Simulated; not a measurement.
**Computed properties of GaP (zincblende)**

Measured values to be reproduced:
- lattice constant a: 5.4505 Å (cubic lattice parameter, reported bulk value; Reported bulk literature value quoted for comparison; no source, method or temperature given; quoted in “Selective Growth of GaP Crystals on CMOS-Compatible Si Nanotip Wafers by Gas Source Molecular Beam Epitaxy”, 2024, pmc:10995952)
- band gap: 2.34 eV (fundamental indirect gap; 10 K; literature value quoted for comparison; method not stated, so exciton correction unknown; quoted in “Stacking defects in GaP nanowires: Electronic structure and optical properties”, 2018, arxiv:1810.01194)
- ε⁰: 11.147 (static dielectric constant (paper prints symbol eps_inf but compares it with its static value); far-infrared measurements; Literature value printed with the symbol eps_inf, but compared with the static constant; temperature not stated; quoted in “Temperature dependence of the optical phonon reflection band in GaP”, 2021, arxiv:2105.06662)
- phonon mode: 365 cm⁻¹ (TO at Gamma; quoted experimental phonon frequency; Literature experimental value quoted in a table; measurement temperature not given; quoted in “Optical response of (InGa)(AsSb)/GaAs quantum dots embedded in a GaP matrix”, 2019, arxiv:1906.09842)
- infrared mode: 402.5 ± 0.05 cm⁻¹ (LO at Gamma; 300 K; FTIR oblique-incidence reflectance; quoted in “Temperature dependence of the optical phonon reflection band in GaP”, 2021, arxiv:2105.06662)

The calculated numbers come from a PAW code. The values are computed, non-magnetic.

Structure: GaP built on the zincblende prototype, at its r2SCAN minimum. The symmetry is F-43m (No. 216, cubic); a = 5.451 Å in the conventional setting, 20.24 Å³ an atom. Around Ga lie 4 P at 2.36 Å; around P lie 4 Ga at 2.36 Å.

```
CELL_PARAMETERS angstrom
0.00000 2.72540 2.72540
2.72540 0.00000 2.72540
2.72540 2.72540 0.00000
ATOMIC_POSITIONS crystal
Ga 0.00000 0.00000 0.00000
P 0.25000 0.25000 0.25000
```

Gaps on the r2SCAN cell, each the least over its mesh and the special points:
```
       level  k mesh  gap (eV)      kind           edges  least direct gap (eV)        rough cost
         LDA   8×8×8      1.44  indirect  Γ → Γ–X (0.85)                   1.61  1.9 core-seconds
     PBE+SOC   8×8×8      1.56  indirect  Γ → Γ–X (0.85)                   1.80    7 core-seconds
      r2SCAN   8×8×8      1.84  indirect  Γ → Γ–X (0.85)                   2.36    4 core-seconds
       HSE06   6×6×6      2.26  indirect  Γ → Γ–X (0.85)                   2.80   60 core-seconds
   HSE06+SOC   4×4×4      2.25  indirect  Γ → Γ–X (0.85)                   2.81  110 core-seconds
    DDH-PBE0   6×6×6      2.09  indirect  Γ → Γ–X (0.85)                   2.43   70 core-seconds
        PBE0   6×6×6      2.93  indirect  Γ → Γ–X (0.85)                   3.44   60 core-seconds
Hartree-Fock   6×6×6      7.60  indirect           Γ → X                   9.09   70 core-seconds
```
Wave cutoffs: 420 eV, 500 eV (r2SCAN).
Points off the special ones are mesh points or PBE's searched band edges, reused at the other levels. PBE's own run along the path (1.60 eV) came before the search for the edges and missed one, so it isn't listed. Set aside, since their points miss a band edge that the other levels read or their mesh is too coarse: LC-ωPBE.
Costs come from shared machines and give only the order. The runs had 4 threads of Intel(R) Xeon(R) Platinum 8488C (Sapphire Rapids), on a shared host.

With HSE06 the valence top lies at Γ and the conduction bottom at Γ–X (0.85 of the way from Γ), 2.26 eV higher; the smallest vertical gap, at Γ, is 2.80 eV.

Among these functionals the gap stays indirect.

r2SCAN (ground state on 6×6×6): ε∞: 9.36 in all directions. Born charges, averaged over directions: Ga +2.15, P -2.15 e. PBE (ground state on 6×6×6): The clamped-ion dielectric constant comes out as 10.37 in all directions. Born charges, averaged over directions: Ga +2.15, P -2.15 e.

On the PBEsol cell (a = 5.439 Å), with PBEsol: The optical mode at Γ lies at 357 cm⁻¹ without the longitudinal term. With the long-range field the highest mode reaches 389 cm⁻¹. The program warns that the force constants, and all that is formed from them, aren't settled on this k mesh. The electronic dielectric tensor ε∞ is 10.63 in all directions. With the ions relaxed, ε⁰ is 12.6 in all directions. Born charges, averaged over directions: Ga +2.11, P -2.11 e.

Set against measured values:
- Lattice constant a, measured 5.4505 Å: PBE 5.506 (+1.0 %), r2SCAN 5.451 (0.0 %), PBEsol 5.439 (-0.2 %), LDA 5.391 (-1.1 %), HSE06 5.465 (+0.3 %).
- Gap, measured 2.34 eV (indirect): LDA 1.44 (-0.90), PBE+SOC 1.56 (-0.78), r2SCAN 1.84 (-0.50), HSE06 2.26 (-0.08), HSE06+SOC 2.25 (-0.09), DDH-PBE0 2.09 (-0.25), PBE0 2.93 (+0.59), Hartree-Fock 7.60 (+5.26) eV.
- ε⁰, measured 11.147: PBEsol gives 12.62 in all directions.
- Phonon mode at 365 cm⁻¹ (TO at Gamma): the nearest PBEsol mode at Γ lies at 357 cm⁻¹ (-2.1 %).
- Infrared mode at 402 cm⁻¹ (LO at Gamma): the nearest PBEsol mode at Γ, with the long-range field, lies at 389 cm⁻¹ (-3.3 %).
The calculated lattice is static; the measured one holds thermal expansion and zero-point motion. Measured gaps include zero-point and thermal shifts, optical ones also the exciton binding, and spin-orbit coupling, which only the levels marked +SOC hold. Reports marked as nanostructured, strained, doped, implanted or mixed samples, and transport gaps, were set aside. Modes are paired by degeneracy and infrared activity, where the label gives them, and frequency; they are harmonic.

The meshes of the hybrids are coarse, so their gaps aren't converged to the digits shown.
